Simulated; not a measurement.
# Electron–phonon coupling and T_c of NbPd2 (computed with an electronic-structure code)

Space group Immm (No. 71), 3 atoms in the cell of the first input below: a = 4.884 Å, b = 4.884 Å, c = 4.884 Å, α = 146.06°, β = 132.29°, γ = 59.84°.

The structure comes from the Materials Project database of computed cells (whether it is a measured phase wasn't checked), relaxed without spin–orbit coupling to zero pressure (pressure 0.0 GPa with this functional, without spin–orbit coupling). Functional: PBE.

Input:

```yaml
crystal:
  lattice:
    - [-1.4255298261, 1.9751505199, 4.2326682688]
    - [1.4255298261, -1.9751505199, 4.2326682688]
    - [1.4255298261, 1.9751505199, -4.2326682688]
  atoms:
    - { symbol: Nb, position: [0.0, 0.0, 0.0] }
    - { symbol: Pd, position: [0.6659009241, 0.6659009241, 0.0] }
    - { symbol: Pd, position: [0.3340990759, 0.3340990759, 0.0] }
basis:
  ecutwfc: 420
  ecutrho_ratio: 4
kpoints:
  mp_grid: { grid: [14, 14, 14] }
hamiltonian:
  xc: pbe
scf:
  occupations: { method: methfessel_paxton, width: 0.2 }
output: {}
phonons:
  supercell: [2, 2, 2]
  qpath:
    path:
      - [[0.0, 0.0, 0.0], [0.5, 0.5, -0.5], [0.27835725, 0.72164275, -0.27835725]]
      - [[-0.27835725, 0.27835725, 0.27835725], [0.0, 0.0, 0.0], [0.30443923, -0.30443923, 0.30443923]]
      - [[0.69556077, 0.30443923, -0.30443923], [0.5, 0.5, -0.5]]
      - [[0.0, 0.0, 0.0], [0.0, 0.5, 0.0], [0.25, 0.25, 0.25], [0.5, 0.0, 0.0], [0.0, 0.0, 0.0], [0.0, 0.0, 0.5], [0.25, 0.25, 0.25]]
    npoints: 6
  electrical_resistivity: { mesh: [28, 28, 28], temperatures: [50, 100, 200, 300, 500] }
  superconductivity: { mesh: [28, 28, 28], eliashberg_equations: false }
```

```bash
dft run input.yaml --threads 8 --pin off --max-ram 15360MiB --backend cpu --events-out ev --progress --plain --runs-dir out
```

Time: 23 min on 8 threads of AMD EPYC 7B13 (Zen 3), with other jobs on the host, peak memory 11 GiB.

On the finest mesh λ = 0.3435, ω_log = 17.579 meV, N(E_F) = 0.953 states per eV, spin and cell. λ by mesh: 28×28×28 0.343, 14×14×14 0.337, 7×7×7 0.328.

Task: What T_c does McMillan's formula in the Allen–Dynes form give for μ* = 0.10?

Result: T_c = (ω_log/1.2) exp[−1.04(1+λ)/(λ − μ*(1+0.62λ))] = (204.00 K/1.2) × exp(−1.3972/0.2222) = 0.32 K. By mesh, finest first, the same formula gives 0.32, 0.27, 0.22 K.

```tsv
μ*	McMillan (K)	Allen–Dynes with strong-coupling factors (K)
0.08	0.59	0.59
0.10	0.32	0.32
0.12	0.15	0.15
0.13	0.09	0.09
0.14	0.05	0.05
0.16	0.01	0.01
0.20	0.00	0.00
```

Caveats: small supercell, couplings not converged in it; with so small a supercell and a typed μ*, T_c can miss a measured one by a factor of two or more.
